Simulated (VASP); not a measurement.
Here is a VASP 6.6.1 calculation.

Contents of run.py:

```python
from ase.calculators.vasp import Vasp
from ase.dft.bandgap import bandgap
from ase.io import read

atoms = read('POSCAR')
calc = Vasp(
    directory='calc',
    xc='lda',
    pp='LDA',
    setups='recommended',
    pp_version='54',
    prec='Accurate',
    encut=520,
    ediff=1e-06,
    ismear=0,
    sigma=0.05,
    lreal=False,
    lasph=True,
    nelm=100,
    algo='Normal',
    isif=2,
    lwave=False,
    lcharg=False,
    kpts=[8, 8, 8],
    gamma=True,
)
atoms.calc = calc

print('energy (eV):', atoms.get_potential_energy())
print('free energy (eV):', atoms.get_potential_energy(force_consistent=True))
print('forces (eV/A):')
print(atoms.get_forces())
print('stress (eV/A^3, Voigt):', atoms.get_stress())
print('Fermi level (eV):', calc.get_fermi_level())
gap, top, bottom = bandgap(calc)
print('band gap (eV):', gap, 'from (spin, k, band)', top, 'to', bottom)
```

POSCAR

```
AlP
1.0
    0.0000000000      2.7255000000      2.7255000000
    2.7255000000      0.0000000000      2.7255000000
    2.7255000000      2.7255000000      0.0000000000
P Al
1 1
Direct
    0.7500000000      0.7500000000      0.7500000000
    0.0000000000      0.0000000000      0.0000000000
```

Potentials or basis: VASP PAW LDA potentials, release 54 (P, Al).

Command:

```bash
$ python run.py
```

Task: Estimate the pressure.

Result: -0.8 GPa.

Task: Predict the band gap on the k mesh.

Result: 1.43 eV, indirect (least direct gap 3.16 eV).

**Experimental background.**

From a printed reference work, data compilation, for a bulk crystal of AlP at 4.2 K: band gap 2.505 eV (indirect).

A measured gap of AlP is 2.505 eV (indirect; 4.2 K; a printed reference work, data compilation); the calculated 1.43 eV misses it by -1.07 eV. The value is that of LDA on a finite k mesh, which can miss the band edges, without temperature or zero-point motion. Semilocal functionals fall short of measured gaps as a rule.

Time and hardware: the LDA single point behind this (2 atoms in its input) needed 11 s on one MPI rank of Intel Xeon 6975P-C (Granite Rapids). The host was shared with other jobs.
